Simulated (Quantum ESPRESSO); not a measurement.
# BN (F-43m) in Quantum ESPRESSO: further runs, part 3 of 3

Quantum ESPRESSO 7.5. The steps go on from the part before.

### Step 5. Wannier functions, PBEsol

pw.in reads:

```
&CONTROL
  calculation = 'scf'
  prefix = 'pwscf'
  outdir = './tmp'
  pseudo_dir = './pseudo'
  tprnfor = .true.
  tstress = .true.
  disk_io = 'low'
/
&SYSTEM
  ibrav = 0
  nat = 2
  ntyp = 2
  ecutwfc = 45
  ecutrho = 360
  nbnd = 9
  occupations = 'smearing'
  smearing = 'fd'
  degauss = 0.00367493
/
&ELECTRONS
  conv_thr = 4d-10
  electron_maxstep = 120
  mixing_beta = 0.5
/
ATOMIC_SPECIES
N     14.0070 n_pbesol_v1.2.uspp.F.UPF
B     10.8100 b_pbesol_v1.4.uspp.F.UPF
CELL_PARAMETERS angstrom
   0.0000000000    1.8130010000    1.8130010000
   1.8130010000    0.0000000000    1.8130010000
   1.8130010000    1.8130010000    0.0000000000
ATOMIC_POSITIONS crystal
N      0.2500000000    0.2500000000    0.2500000000
B      0.0000000000    0.0000000000    0.0000000000
K_POINTS automatic
8 8 8 0 0 0
```

nscf.in reads:

```
&CONTROL
  calculation = 'nscf'
  prefix = 'pwscf'
  outdir = './tmp'
  pseudo_dir = './pseudo'
  disk_io = 'low'
/
&SYSTEM
  ibrav = 0
  nat = 2
  ntyp = 2
  ecutwfc = 45
  ecutrho = 360
  nbnd = 16
  occupations = 'smearing'
  smearing = 'fd'
  degauss = 0.00367493
  nosym = .true.
  noinv = .true.
/
&ELECTRONS
  conv_thr = 1d-09
  electron_maxstep = 120
  mixing_beta = 0.5
  diago_full_acc = .true.
/
ATOMIC_SPECIES
N     14.0070 n_pbesol_v1.2.uspp.F.UPF
B     10.8100 b_pbesol_v1.4.uspp.F.UPF
CELL_PARAMETERS angstrom
   0.0000000000    1.8130010000    1.8130010000
   1.8130010000    0.0000000000    1.8130010000
   1.8130010000    1.8130010000    0.0000000000
ATOMIC_POSITIONS crystal
N      0.2500000000    0.2500000000    0.2500000000
B      0.0000000000    0.0000000000    0.0000000000
K_POINTS crystal
512
  0.00000000   0.00000000   0.00000000 1.95312500e-03
  0.00000000   0.00000000   0.12500000 1.95312500e-03
  0.00000000   0.00000000   0.25000000 1.95312500e-03
  0.00000000   0.00000000   0.37500000 1.95312500e-03
  0.00000000   0.00000000   0.50000000 1.95312500e-03
  0.00000000   0.00000000   0.62500000 1.95312500e-03
[... 504 lines left out ...]
  0.87500000   0.87500000   0.75000000 1.95312500e-03
  0.87500000   0.87500000   0.87500000 1.95312500e-03
```

pw2wan.in reads:

```
&INPUTPP
  prefix = 'pwscf'
  outdir = './tmp'
  seedname = 'w'
  write_mmn = .true.
  write_amn = .true.
  scdm_proj = .true.
  scdm_entanglement = 'erfc'
  scdm_mu = 17.26
  scdm_sigma = 2
/
```

bands.in reads:

```
&CONTROL
  calculation = 'bands'
  prefix = 'pwscf'
  outdir = './tmp'
  pseudo_dir = './pseudo'
  disk_io = 'low'
/
&SYSTEM
  ibrav = 0
  nat = 2
  ntyp = 2
  ecutwfc = 45
  ecutrho = 360
  nbnd = 16
  occupations = 'smearing'
  smearing = 'fd'
  degauss = 0.00367493
/
&ELECTRONS
  conv_thr = 1d-08
  electron_maxstep = 120
  mixing_beta = 0.5
  diago_full_acc = .true.
/
ATOMIC_SPECIES
N     14.0070 n_pbesol_v1.2.uspp.F.UPF
B     10.8100 b_pbesol_v1.4.uspp.F.UPF
CELL_PARAMETERS angstrom
   0.0000000000    1.8130010000    1.8130010000
   1.8130010000    0.0000000000    1.8130010000
   1.8130010000    1.8130010000    0.0000000000
ATOMIC_POSITIONS crystal
N      0.2500000000    0.2500000000    0.2500000000
B      0.0000000000    0.0000000000    0.0000000000
K_POINTS crystal
77
  0.00000000   0.00000000   0.00000000 1
  0.04166700   0.00000000   0.04166700 1
  0.08333300   0.00000000   0.08333300 1
  0.12500000   0.00000000   0.12500000 1
  0.16666700   0.00000000   0.16666700 1
  0.20833300   0.00000000   0.20833300 1
[... 69 lines left out ...]
  0.53125000   0.06250000   0.53125000 1
  0.50000000   0.00000000   0.50000000 1
```

w.win reads:

```
num_wann = 8
num_bands = 16
auto_projections = true
dis_num_iter = 0
num_iter = 400
conv_tol = 1.0d-9
conv_window = 4
num_print_cycles = 40
fermi_energy = 13.1207
bands_plot = true
write_hr = true
mp_grid = 8 8 8
begin unit_cell_cart
ang
  0.0000000000   1.8130010000   1.8130010000
  1.8130010000   0.0000000000   1.8130010000
  1.8130010000   1.8130010000   0.0000000000
end unit_cell_cart
begin atoms_frac
N    0.2500000000   0.2500000000   0.2500000000
B    0.0000000000   0.0000000000   0.0000000000
end atoms_frac
begin kpoint_path
G   0.0000000000   0.0000000000   0.0000000000  X   0.5000000000   0.0000000000   0.5000000000
X   0.5000000000   0.0000000000   0.5000000000  W   0.5000000000   0.2500000000   0.7500000000
W   0.5000000000   0.2500000000   0.7500000000  K   0.3750000000   0.3750000000   0.7500000000
K   0.3750000000   0.3750000000   0.7500000000  G   0.0000000000   0.0000000000   0.0000000000
G   0.0000000000   0.0000000000   0.0000000000  L   0.5000000000   0.5000000000   0.5000000000
L   0.5000000000   0.5000000000   0.5000000000  U   0.6250000000   0.2500000000   0.6250000000
U   0.6250000000   0.2500000000   0.6250000000  W   0.5000000000   0.2500000000   0.7500000000
W   0.5000000000   0.2500000000   0.7500000000  L   0.5000000000   0.5000000000   0.5000000000
L   0.5000000000   0.5000000000   0.5000000000  K   0.3750000000   0.3750000000   0.7500000000
U   0.6250000000   0.2500000000   0.6250000000  X   0.5000000000   0.0000000000   0.5000000000
end kpoint_path
bands_num_points = 12
begin kpoints
  0.00000000   0.00000000   0.00000000
  0.00000000   0.00000000   0.12500000
  0.00000000   0.00000000   0.25000000
  0.00000000   0.00000000   0.37500000
  0.00000000   0.00000000   0.50000000
  0.00000000   0.00000000   0.62500000
[... 504 lines left out ...]
  0.87500000   0.87500000   0.75000000
  0.87500000   0.87500000   0.87500000
end kpoints
```

Potentials or basis: GBRV 1.5 PBEsol.

On the command line:

```bash
$ OMP_NUM_THREADS=1 pw.x -in pw.in > pw.out
$ OMP_NUM_THREADS=1 pw.x -in nscf.in > nscf.out
$ wannier90.x -pp w
$ OMP_NUM_THREADS=1 pw2wannier90.x -in pw2wan.in > pw2wan.out
$ wannier90.x w
$ OMP_NUM_THREADS=1 pw.x -in bands.in > bands.out
```

pw.out:

```text
This program is part of the open-source Quantum ESPRESSO suite
     for quantum simulation of materials; please cite
[... 9 lines left out ...]
     --------------------
     sticks:   dense  smooth     PW     G-vecs:    dense   smooth      PW
     Sum         583     295     97                 9377     3287     645

     Using Slab Decomposition

     bravais-lattice index     =            0
     lattice parameter (alat)  =       4.8452  a.u.
     unit-cell volume          =      80.4305 (a.u.)^3
     number of atoms/cell      =            2
     number of atomic types    =            2
     number of electrons       =         8.00
     number of Kohn-Sham states=            9
     kinetic-energy cutoff     =      45.0000  Ry
     charge density cutoff     =     360.0000  Ry
     scf convergence threshold =      4.0E-10
     mixing beta               =       0.5000
     number of iterations used =            8  plain     mixing
     Exchange-correlation= SLA  PW   PSX  PSC
                           (   1   4  10   8   0   0   0)

     celldm(1)=   4.845202  celldm(2)=   0.000000  celldm(3)=   0.000000
     celldm(4)=   0.000000  celldm(5)=   0.000000  celldm(6)=   0.000000

     crystal axes: (cart. coord. in units of alat)
               a(1) = (   0.000000   0.707107   0.707107 )
               a(2) = (   0.707107   0.000000   0.707107 )
               a(3) = (   0.707107   0.707107   0.000000 )

     reciprocal axes: (cart. coord. in units 2 pi/alat)
               b(1) = ( -0.707107  0.707107  0.707107 )
               b(2) = (  0.707107 -0.707107  0.707107 )
               b(3) = (  0.707107  0.707107 -0.707107 )

     PseudoPot. # 1 for N  read from file:
     n_pbesol_v1.2.uspp.F.UPF
[... 74 lines left out ...]

     iteration #  1     ecut=    45.00 Ry     beta= 0.50
     Davidson diagonalization with overlap
     ethr =  1.00E-02,  avg # of iterations =  4.3

     total energy              =     -26.60864427 Ry
     estimated scf accuracy    <       0.20713137 Ry
[... 43 lines left out ...]
     iteration #  8     ecut=    45.00 Ry     beta= 0.50
     Davidson diagonalization with overlap
     ethr =  1.30E-10,  avg # of iterations =  1.1

     End of self-consistent calculation

          k = 0.0000 0.0000 0.0000 (   411 PWs)   bands (ev):

    -9.1603  10.9832  10.9832  10.9832  19.7103  19.7103  19.7103  21.1318
    35.3187
[... 93 lines left out ...]
    -3.4780   2.8722   3.2974   6.9129  17.7104  23.6698  26.6642  27.5070
    29.3963

          k =-0.7071 0.0000 0.0000 (   412 PWs)   bands (ev):

    -3.5674   2.0750   6.0866   6.0866  15.2581  20.0235  28.7476  28.7476
    31.4663

          k = 0.3536 0.1768 0.0000 (   410 PWs)   bands (ev):
[... 26 lines left out ...]
    -3.9666   2.6987   4.1499   6.8673  20.1588  22.9943  25.4749  27.3335
    28.8463

          k =-0.7071 0.1768-0.0000 (   412 PWs)   bands (ev):

    -3.4158   2.4934   5.2039   5.2773  17.3240  21.6916  27.0679  28.2528
    30.6401

          k =-0.7071 0.3536 0.0000 (   412 PWs)   bands (ev):

    -3.2500   3.4234   3.9991   4.4572  20.3854  24.1534  25.2573  25.5082
    30.0414

     the Fermi energy is    13.0792 ev

!    total energy              =     -26.64786796 Ry
     estimated scf accuracy    <          8.6E-11 Ry
     smearing contrib. (-TS)   =       0.00000000 Ry
     internal energy E=F+TS    =     -26.64786796 Ry

     The total energy is F=E-TS. E is the sum of the following terms:
     one-electron contribution =       4.48910841 Ry
     hartree contribution      =       3.57636276 Ry
     xc contribution           =      -8.45247632 Ry
     ewald contribution        =     -26.26086280 Ry

     convergence has been achieved in   8 iterations

     Forces acting on atoms (cartesian axes, Ry/au):

     atom    1 type  1   force =    -0.00000000    0.00000000   -0.00000000
     atom    2 type  2   force =     0.00000000   -0.00000000    0.00000000

     Total force =     0.000000     Total SCF correction =     0.000000

     Computing stress (Cartesian axis) and pressure

          total   stress  (Ry/bohr**3)                   (kbar)     P=      -57.71
  -0.00039229  -0.00000000   0.00000000          -57.71       -0.00        0.00
  -0.00000000  -0.00039229   0.00000000           -0.00      -57.71        0.00
   0.00000000   0.00000000  -0.00039229            0.00        0.00      -57.71

=------------------------------------------------------------------------------=
   JOB DONE.
=------------------------------------------------------------------------------=
```

nscf.out:

```text
This program is part of the open-source Quantum ESPRESSO suite
     for quantum simulation of materials; please cite
         "P. Giannozzi et al., J. Phys.:Condens. Matter 21 395502 (2009);
         "P. Giannozzi et al., J. Phys.:Condens. Matter 29 465901 (2017);
         "P. Giannozzi et al., J. Chem. Phys. 152 154105 (2020);
     in publications or presentations arising from this work. More details at

[... 86 lines left out ...]

     Number of k-points >= 100: set verbosity='high' to print the bands.

     the Fermi energy is    13.1528 ev
     (compare with:    13.0792 eV, computed in scf)

=------------------------------------------------------------------------------=
   JOB DONE.
=------------------------------------------------------------------------------=
```

w-pp.out:

```text
b_k Directions (Ang^-1)                          |
 |                           -----------------------                          |
 |            No.           x           y           z                         |
 |            ---        --------------------------------                     |
 |             1         0.216602    0.216602   -0.216602                     |
 |             2         0.216602   -0.216602    0.216602                     |
 |             3        -0.216602    0.216602    0.216602                     |
 |             4         0.216602    0.216602    0.216602                     |
 +----------------------------------------------------------------------------+

 Time to get kmesh              0.114 (sec)
 *============================================================================*
 |                              MEMORY ESTIMATE                               |
 *============================================================================*
 |                        Disentanglement           22.91 Mb                  |
 |                            Wannierise:           12.52 Mb                  |
 |                          plot_wannier:           12.52 Mb                  |
 *----------------------------------------------------------------------------*

 Starting a new Wannier90 calculation ...

 Time to write kmesh            0.143 (sec)

 Exiting... w.nnkp written.
```

Wall time 58 s (1 thread of Arm Neoverse V2, shared host); peak memory 0.1 GiB.

Results:

```
Free energy                   : -362.5627 eV
Pressure                      : -5.8 GPa
Band gap on the k mesh        : 4.27 eV, indirect (least direct gap 8.73 eV)
Band gap along the path       : 4.27 eV, indirect (least direct gap 8.73 eV)
Total Wannier spread          : 7.55 Å² over 8 functions
RMS miss of the Wannier bands : 0.008 eV
```

Levels at the corners of the path, in eV from the valence-band top:
| point | band 1 | band 2 | band 3 | band 4 | band 5 | band 6 | band 7 | band 8 |
| --- | --- | --- | --- | --- | --- | --- | --- | --- |
| Γ | -20.14 | 0.00 | 0.00 | 0.00 | 8.73 | 8.73 | 8.73 | 10.15 |
| X | -14.55 | -8.91 | -4.90 | -4.90 | 4.27 | 9.04 | 17.76 | 17.76 |
| W | -14.23 | -7.56 | -6.98 | -6.53 | 9.40 | 13.17 | 14.27 | 14.52 |
| K | -14.46 | -8.11 | -7.69 | -4.07 | 6.73 | 12.69 | 15.68 | 16.52 |
| Γ | -20.14 | 0.00 | 0.00 | 0.00 | 8.73 | 8.73 | 8.73 | 10.15 |
| L | -15.92 | -10.70 | -1.93 | -1.93 | 9.99 | 10.58 | 10.58 | 15.00 |
| U | -14.46 | -8.11 | -7.69 | -4.07 | 6.73 | 12.69 | 15.68 | 16.52 |
| W | -14.23 | -7.56 | -6.98 | -6.53 | 9.40 | 13.17 | 14.27 | 14.52 |
| L | -15.92 | -10.70 | -1.93 | -1.93 | 9.99 | 10.58 | 10.58 | 15.00 |
| K | -14.46 | -8.11 | -7.69 | -4.07 | 6.73 | 12.69 | 15.68 | 16.52 |
| U | -14.46 | -8.11 | -7.69 | -4.07 | 6.73 | 12.69 | 15.68 | 16.52 |
| X | -14.55 | -8.91 | -4.90 | -4.90 | 4.27 | 9.04 | 17.76 | 17.76 |

Wannier functions:
| function | nearest atom | distance (Å) | spread (Å²) | on-site energy from the reference level (eV) |
| --- | --- | --- | --- | --- |
| 1 | 1 N | 0.39 | 0.73 | -3.43 |
| 2 | 1 N | 0.39 | 0.73 | -3.43 |
| 3 | 1 N | 0.39 | 0.73 | -3.43 |
| 4 | 1 N | 0.39 | 0.73 | -3.43 |
| 5 | 2 B | 0.57 | 1.15 | 3.28 |
| 6 | 2 B | 0.57 | 1.15 | 3.28 |
| 7 | 2 B | 0.57 | 1.15 | 3.28 |
| 8 | 2 B | 0.57 | 1.15 | 3.28 |

Parts of the spread (Å²): invariant 6.04, diagonal 0.099, off-diagonal 1.41, total 7.55. Against the direct bands the interpolation misses by 8 meV (root mean square) and 32 meV at most, for states up to 1 eV over the reference level.

### Step 6. Overview

| task | level | potentials or basis | cell | k mesh | cutoff (eV) | smearing | SCF threshold | share of exact exchange | q mesh for exact exchange | cutoff for exact exchange | q mesh | mesh quality | pressure (GPa) |
| --- | --- | --- | --- | --- | --- | --- | --- | --- | --- | --- | --- | --- | --- |
| phonons | PBE | JTH 2.0 PBE | relaxed | 8 × 8 × 8, shifted | 544 | fermi-dirac 0.05 eV | 4e-10 Ry | - | - | - | - | not flagged | - |
| single point | PBE0-EpsX | SG15 PBE 1.2 | as given | 6 × 6 × 6 | 952 | fixed | 1e-07 Ry | 0.2173 | 3 × 3 × 3 | 1904.8 eV | - | coarse | - |
| phonon dispersion | PBEsol | GBRV 1.5 PBEsol | relaxed | 6 × 6 × 6, shifted | 612 | fermi-dirac 0.05 eV | 4e-10 Ry | - | - | - | 3 × 3 × 3 | coarse | 0.0 |
| Wannier functions | PBEsol | GBRV 1.5 PBEsol | as given | 8 × 8 × 8 | 612 | fermi-dirac 0.05 eV | 4e-10 Ry | - | - | - | - | not flagged | -5.8 |

Alike in all rows: no spin polarisation.

Caveats: some runs use coarse meshes; the cutoff is low for these files, which shifts pressure and relaxed volume (some runs); the potentials were made for another functional, which shifts forces and pressure (some runs); exact exchange is sampled on a thinner mesh than the levels, which widens gaps by tenths of an eV, so levels and gap aren't listed (some runs); this program's forces and stress for hybrids aren't reliable and aren't listed (some runs).

Absolute energies hang on the potentials; compare differences alone.

### Step 7. Comparison with measurements

Step 5. A measured gap of BN is 6.4 eV (indirect; 300 K; a printed reference work, monograph); the calculated 4.27 eV misses it by -2.13 eV. The value is that of PBEsol, without temperature or zero-point motion. Semilocal functionals fall short of measured gaps as a rule. The cell is a database's relaxed one, not the measured one, which moves gaps too.
